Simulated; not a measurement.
Crystal: Ac.

```xyz
1
Lattice="0.0000 2.6555 2.6555 2.6555 0.0000 2.6555 2.6555 2.6555 0.0000" Properties=species:S:1:pos:R:3 pbc="T T T"
Ac    0.0000    0.0000    0.0000
```

Base run:

```yaml
Program: an electronic-structure code
Functional: RPBE
Potentials_or_basis: built-in PAW earlier set
Cutoff: "590 eV (not typed: the program's choice for these potentials)"
k_mesh: 9 × 9 × 9
Occupations: fermi-dirac, width 0.05 eV
Spin: no spin polarisation
```

Its results: band gap on the k mesh none (metal or under the smearing width); pressure 7.5 GPa.

Q: After a change of settings the same cell gave: band gap on the k mesh none (metal or under the smearing width); pressure 6.3 GPa. Which change was it?
A. functional from RPBE to BLYP
B. functional from RPBE to PBEsol
C. functional from RPBE to r2SCAN
D. functional from RPBE to revPBE

A: C.

Caveats: spin-orbit coupling is left out, which moves the levels of the heavy elements; the PAW data sets come from PBE, with cores solved anew for the run's functional, which leaves a small shift of forces and pressure; the magnetic or orbital state may not be the lowest (some runs).

Runs at the PBE level aren't shown here.

Wall time of the runs: BLYP band structure, 0.99 s; RPBE band structure, 1 s; revPBE band structure, 1 s; PBEsol band structure, 1.3 s; r2SCAN band structure, 2.2 s. They ran on 2 threads of AMD EPYC 9R45 (Zen 5). The times give a sense of scale, and aren't a controlled comparison. The hosts were shared, so the times are rough. The program was a development build.
